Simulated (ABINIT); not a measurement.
Crystal: Nb2CN.

```
Nb N C
1.0
     1.58842    0.91707    5.18997
    -1.58842    0.91707    5.18997
     0.00000   -1.83414    5.18997
Nb N C
2 1 1
Cartesian
  0.0000 0.0000 3.9952
  0.0000 0.0000 11.5747
  0.0000 0.0000 7.7849
  0.0000 0.0000 0.0000
```

The cell comes from a database or a generator and needn't be the stable form of this composition.

```yaml
Program: ABINIT 10.8.3 (patched build)
Task: relaxation of cell and atoms
Functional: LDA
Potentials_or_basis: JTH PAW LDA v2.0
Cutoff: 707 eV
k_mesh: 8 × 8 × 8
Occupations: fermi-dirac, width 0.05 eV
Spin: no spin polarisation
```

At the start: pressure -17.9 GPa; volume 11.34 Å³/atom.

Task: How do energy, volume and symmetry change on relaxing?

Result: Over 7 steps the energy falls by 40.9 meV/atom and the volume is 10.65 Å³/atom (-6.1 %); space group R-3m (No. 166, to 0.05 Å).

The path:
| step | energy change (eV) | largest force (eV/Å) | pressure (GPa) | volume (Å³) |
| --- | --- | --- | --- | --- |
| 1 | 0.0000 | 0.0375 | -17.94 | 45.36 |
| 2 | -0.1560 | 0.3669 | -1.71 | 42.92 |
| 3 | -0.1599 | 0.2933 | 0.14 | 42.65 |
| 4 | -0.1623 | 0.1538 | 0.65 | 42.55 |
| 5 | -0.1634 | 0.0435 | 0.31 | 42.56 |
| 6 | -0.1636 | 0.0045 | 0.04 | 42.58 |
| 7 | -0.1636 | 0.0007 | 0.00 | 42.58 |

Final structure:
```cif
data_structure
_symmetry_space_group_name_H-M 'P 1'
_symmetry_Int_Tables_number 1
_cell_length_a 5.3890
_cell_length_b 5.3890
_cell_length_c 5.3890
_cell_angle_alpha 33.551
_cell_angle_beta 33.551
_cell_angle_gamma 33.551
_cell_volume 42.58
loop_
_atom_site_label
_atom_site_type_symbol
_atom_site_fract_x
_atom_site_fract_y
_atom_site_fract_z
_atom_site_occupancy
Nb1 Nb 0.25545 0.25545 0.25545 1
Nb2 Nb 0.74455 0.74455 0.74455 1
N1 N 0.50000 0.50000 0.50000 1
C1 C 0.00000 0.00000 0.00000 1
```

Cost: the LDA cell relaxation behind this (4 atoms in its input) took 8.2 min on 4 MPI ranks of Arm Neoverse V1. The command was `mpirun --bind-to none -np 4 abinit run.abi > log 2>&1`. The host was shared with other jobs, which can slow a run.
